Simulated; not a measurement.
SnAu₅: how the k-point mesh moves the results

Computed with an electronic-structure code, DFT PBE, scalar-relativistic, plane waves, PAW.

```
Sn Au
1.0
     2.54600    1.46993    4.77767
    -2.54600    1.46993    4.77767
     0.00000   -2.93987    4.77767
Sn Au
1 5
Cartesian
  0.0000 0.0000 0.0000
  0.0000 0.0000 9.5931
  0.0000 0.0000 4.7399
  0.8309 -1.4391 7.1665
  0.8309 1.4391 7.1665
  -1.6618 0.0000 7.1665
```

```
plane-wave cutoff : 420 eV
occupation rule   : Gaussian smearing, 0.1 eV
spin treatment    : unpolarised
```

The atoms are held and the k-point mesh is swept. Energies are extrapolated to zero smearing and count from the reference run, 18×18×18. The cell isn't necessarily relaxed at this level. The meshes are Γ-centred. Spin–orbit coupling is left out. Pressure is positive in compression.

Times are rough; the reference took 4.9 min on 1 thread of Intel(R) Xeon(R) Processor @ 2.70GHz (shared host), peak memory 2.5 GiB.

One run gave ΔE = 1776 meV/atom and P = 18.66 GPa. Which k-point mesh did it use, of 1×1×1, 3×3×3, 6×6×6, 12×12×12?

1×1×1. All runs:

```
    mesh  ΔE (meV/atom) P (GPa) largest change of a force component (eV/Å) irreducible points wall time (s)
   1×1×1           1776    18.66                                       0.976                   1            1.5
   3×3×3           1.89     7.60                                       0.036                   6            3.7
   6×6×6           7.68     7.96                                       0.024                  32             15
12×12×12           0.06     7.74                                       0.003                 189            130
18×18×18           0.00     7.71                                       0.000                 580            290
```